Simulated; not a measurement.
AlPO4: field gradients at two levels of theory

Cell: a computed structure from the Materials Project (it need not be an observed phase).

```yaml
crystal:
  lattice:
    - [0.00000, 6.86574, 6.86574]
    - [6.86574, 0.00000, 6.86574]
    - [6.86574, 6.86574, 0.00000]
  atoms:
    - { symbol: Al, position: [0.00000, 0.00000, 0.00000] }
    - { symbol: Al, position: [0.36402, 0.90795, 0.36402] }
    - { symbol: Al, position: [0.36402, 0.36402, 0.36402] }
    - { symbol: Al, position: [0.90795, 0.36402, 0.36402] }
    - { symbol: Al, position: [0.36402, 0.36402, 0.90795] }
    - { symbol: P, position: [0.13530, 0.13530, 0.59411] }
    - { symbol: P, position: [0.13530, 0.13530, 0.13530] }
    - { symbol: P, position: [0.59411, 0.13530, 0.13530] }
    - { symbol: P, position: [0.13530, 0.59411, 0.13530] }
    - { symbol: P, position: [0.50000, 0.50000, 0.50000] }
    - { symbol: O, position: [0.98450, 0.24178, 0.53195] }
    - { symbol: O, position: [0.24178, 0.98450, 0.53195] }
    - { symbol: O, position: [0.24178, 0.24178, 0.98450] }
    - { symbol: O, position: [0.07210, 0.07210, 0.78371] }
    - { symbol: O, position: [0.78371, 0.07210, 0.07210] }
    - { symbol: O, position: [0.07210, 0.07210, 0.07210] }
    - { symbol: O, position: [0.98450, 0.24178, 0.24178] }
    - { symbol: O, position: [0.07210, 0.78371, 0.07210] }
    - { symbol: O, position: [0.24178, 0.98450, 0.24178] }
    - { symbol: O, position: [0.24178, 0.53195, 0.98450] }
    - { symbol: O, position: [0.98450, 0.53195, 0.24178] }
    - { symbol: O, position: [0.24178, 0.53195, 0.24178] }
    - { symbol: O, position: [0.24178, 0.24178, 0.53195] }
    - { symbol: O, position: [0.53195, 0.98450, 0.24178] }
    - { symbol: O, position: [0.43628, 0.69116, 0.43628] }
    - { symbol: O, position: [0.53195, 0.24178, 0.24178] }
    - { symbol: O, position: [0.43628, 0.43628, 0.43628] }
    - { symbol: O, position: [0.69116, 0.43628, 0.43628] }
    - { symbol: O, position: [0.43628, 0.43628, 0.69116] }
    - { symbol: O, position: [0.53195, 0.24178, 0.98450] }
```

Sites (sets of like atoms) are named by element and the number of their first atom in this list.

First run. Method: Kohn–Sham DFT, PBE, plane waves and PAW, scalar-relativistic, 420 eV cutoff, Γ-centred 3×3×3 k-points, Fermi–Dirac smearing 0.02 eV.

```csv
site,atom,V_zz (10²¹ V/m²),η
Al2,2,-0.63,0.00
P6,6,-0.68,0.00
O11,11,10.48,0.15
O14,14,10.99,0.00
O25,25,11.25,0.00
```

Second run. The same atoms and settings, except that the functional is LDA.

Problem. Given the first result, estimate the second.

Solution. 

```
site  atom   V_zz     η  change of V_zz
 Al2     2  -0.62  0.00           +0.01
  P6     6  -0.65  0.00           +0.03
 O11    11  10.28  0.14           -0.20
 O14    14  10.76  0.00           -0.23
 O25    25  11.03  0.00           -0.22
```

The largest change of V_zz is on O14, from 10.99 to 10.76. In per cent, |V_zz| changes by -2 on Al, -6 on P, -2 on O (all sites that start above 0.5). Sites without a gradient aren't listed.

For the first run: The largest force is 0.7 eV/Å, so the atoms aren't at the calculated equilibrium and relaxing them would move these values.
For the second run: The largest force is 0.3 eV/Å, so the atoms aren't at the calculated equilibrium and relaxing them would move these values.

Time and hardware: of two timed runs behind this (inputs of 30 atoms), the shorter took 20 s of wall time and the longer 22 s, on one thread of Intel Xeon 6975P-C (Granite Rapids). Launch command: `dft run input.yaml --threads 1 --pin off --max-ram 2560MiB --backend cpu --events-out ev --progress --plain --runs-dir out`. The hosts were shared with other jobs. The program was a development build.
